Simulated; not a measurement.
AlRh under changes of volume

One of the cells (13.196 Å³/atom); the others are scaled copies at fixed shape and fractional positions:

```
CELL_PARAMETERS angstrom
2.97732 0.00000 0.00000
0.00000 2.97732 0.00000
0.00000 0.00000 2.97732
ATOMIC_POSITIONS crystal
Rh 0.50000 0.50000 0.50000
Al 0.00000 0.00000 0.00000
```

The cell comes from a database or a generator and needn't be the stable form of this composition.

```yaml
Program: an electronic-structure code
Functional: LDA
Potentials_or_basis: all-electron LAPW, scalar-relativistic
Cutoff: 246 eV (chosen from the basis error)
Basis_error_allowed: 0.001 eV/atom
k_mesh: 9 × 9 × 9
Occupations: fermi-dirac, width 0.05 eV
Spin: no spin polarisation
```

| volume (Å³/atom) | energy over the lowest point (meV/atom) | pressure (GPa) |
| --- | --- | --- |
| 12.404 | 8.98 | 7.9 |
| 12.668 | 0.41 | 2.7 |
| 12.932 | 0.00 | -2.0 |
| 13.196 | 6.85 | -6.2 |
| 13.460 | 20.23 | -9.9 |
| 13.724 | ? | ? |
| 13.988 | 63.73 | -16.2 |

Task: What does the run at 13.724 Å³/atom give?

Result: Energy over the lowest point 39.39 meV/atom; pressure -13.2 GPa.

Worked out: A Birch-Murnaghan fit of order 3 (a polynomial in V^(-2/3)) to the other rows has its minimum at 12.81 Å³/atom with B0 = V·E''(V) = 225 GPa and B' = 4.5. It gives 39.39 meV/atom at 13.724 Å³/atom, against the run's 39.39, and -dE/dV = -13.3 GPa, against -13.2.

Energies are extrapolated to zero smearing.

Cost: 7 timed runs behind this (LDA single point; inputs of 2 atoms) took 6 to 8.4 s of wall time each (median 6.3 s), on one thread of Intel Xeon at 2.7 GHz. Launch command: `dft run input.yaml --threads 1 --pin off --max-ram 3072MiB --backend cpu --events-out ev --progress --plain --runs-dir out`. The hosts were shared, so the times are rough. The program was a development build.
